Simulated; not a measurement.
# Hf₂Au: computed DOS

```cif
data_structure
_symmetry_space_group_name_H-M 'P 1'
_symmetry_Int_Tables_number 1
_cell_length_a 6.2508
_cell_length_b 6.2508
_cell_length_c 6.2508
_cell_angle_alpha 150.109
_cell_angle_beta 150.109
_cell_angle_gamma 42.781
_cell_volume 60.50
loop_
_atom_site_label
_atom_site_type_symbol
_atom_site_fract_x
_atom_site_fract_y
_atom_site_fract_z
_atom_site_occupancy
Hf1 Hf 0.66190 0.66190 0.00000 1
Hf2 Hf 0.33810 0.33810 0.00000 1
Au1 Au 0.00000 0.00000 0.00000 1
```

The runs use the primitive cell with vectors (-1.612, 1.612, 5.820), (1.612, -1.612, 5.820), (1.612, 1.612, -5.820) Å, to which the k mesh refers.

Structure from Materials Project entry mp-30383 (possibly hypothetical), not relaxed further.

Spin polarisation is left out, and whether a magnetic state lies lower isn't shown here.

No spin–orbit coupling, which matters for the heavy atoms here.

The calculation used DFT, LDA, all-electron LAPW, scalar-relativistic.

Settings: a Γ-centred 16×16×16 k mesh, Fermi–Dirac smearing of 0.05 eV, basis error target 1 meV/atom, no spin polarisation.

Q: Which of the resolved shells contributes most within 0.3 eV of the Fermi level?

A: Hf 5d, with 61 % of all states there; Hf 6s follows with 9 %.

Q: Where is the centre of the filled Hf 5d states between -14 eV and the top of the filled states?

A: -2.18 eV from the Fermi level.

Q: Tabulate the density of states.

A: States per eV and cell, averaged over 0.6 eV, from -5.8 to 3.6 eV, with energies (bin centres) from the Fermi level; empty bins are left out. The partial columns, the largest 5 alone, are projections on Löwdin-orthogonalised atomic shells (those that the program's projection atoms carry: the occupied ones and, for some elements, an empty d or f shell; other empty shells have no column), summed over atoms of an element. Weights on diffuse s and p shells depend on that basis and aren't pure angular character.
```tsv
E (eV)	total	Hf 5d	Au 5d	Hf 6s	Au 6s	Hf 5p
-5.6	5.51	0.57	4.39	0.36	0.14	0.02
-5.0	6.68	0.66	5.65	0.13	0.19	0.02
-4.4	2.67	0.23	2.22	0.12	0.07	0.01
-3.8	1.16	0.27	0.53	0.26	0.06	0.01
-3.2	0.89	0.29	0.26	0.25	0.06	0.01
-2.6	1.96	0.95	0.45	0.34	0.15	0.02
-2.0	1.27	0.82	0.15	0.18	0.06	0.01
-1.4	3.23	2.49	0.25	0.23	0.15	0.03
-0.8	3.28	2.73	0.16	0.11	0.06	0.03
-0.2	1.49	0.99	0.09	0.10	0.02	0.01
0.4	2.57	1.96	0.12	0.15	0.06	0.01
1.0	2.61	2.18	0.09	0.09	0.02	0.01
1.6	3.95	3.61	0.11	0.07	0.03	0.01
2.2	2.79	2.39	0.12	0.09	0.06	0.00
2.8	1.68	1.35	0.07	0.09	0.05	0.00
3.4	1.87	1.46	0.05	0.17	0.04	0.00
```

The run behind this (3 atoms in its input) took 4.2 min of wall time on one thread of Intel Xeon 6975P-C (Granite Rapids). Command: `dft run input.yaml --threads 1 --pin off --max-ram 4096MiB --backend cpu --events-out ev --progress --plain --runs-dir out`. The host was shared with other jobs. The program was a development build.
